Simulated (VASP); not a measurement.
Al2O3 in VASP: convergence with PREC

Al2O3:

```
CELL_PARAMETERS angstrom
2.88432 0.00000 0.00000
-1.44216 2.49790 0.00000
0.00000 0.00000 9.33675
ATOMIC_POSITIONS crystal
Al 0.99945 0.99574 0.84939
Al 0.00398 0.99527 0.14990
O 0.33127 0.67007 0.77698
O 0.66659 0.33670 0.00115
O 0.33841 0.66696 0.22174
```

The cell comes from a database or a generator and needn't be the stable form of this composition.

The cell isn't the ideal one: atoms moved at random, drawn with an rms of 0.02 Å.

```yaml
Program: VASP 6.6.1
Task: single point
Functional: PBE
Potentials_or_basis: VASP PAW PBE potentials, release 64 (Al, O_s)
Cutoff: 400 eV
k_mesh: 8 × 8 × 3
Occupations: gaussian, width 0.02 eV
Spin: no spin polarisation
```

These are the settings of the first run; the series varies PREC, with any setting tied to it.

Hardware: 1 thread of Intel(R) Xeon(R) 6975P-C (Granite Rapids) (shared host).

```csv
PREC,"energy less the tightest run, at zero smearing (meV/atom)",pressure (GPa),largest force (eV/Å),gap on the mesh (eV),SCF cycles,CPU time (s),peak memory (GiB)
Low,-1.70,0.35,0.418,4.749,38,65,0.16
Medium,-0.02,0.22,0.421,4.751,34,41,0.16
Single,0.01,0.29,0.421,4.752,35,98,0.16
Normal,-0.05,0.23,0.422,4.752,34,47,0.18
High,-0.03,0.24,0.422,4.753,34,100,0.18
Accurate,0.00,0.30,0.421,4.754,34,88,0.19
```

Against the tightest run, the energy stays within 1 meV/atom from Medium on; the pressure stays within 0.1 GPa from Low on; the largest force stays within 0.005 eV/Å from Low on; the gap on the mesh stays within 0.01 eV from Low on. The tightest run that finished is the yardstick and may itself not be fully converged.

Caveat, for the tightest run too: an odd mesh through Γ misses points on the zone boundary, where band edges often lie.
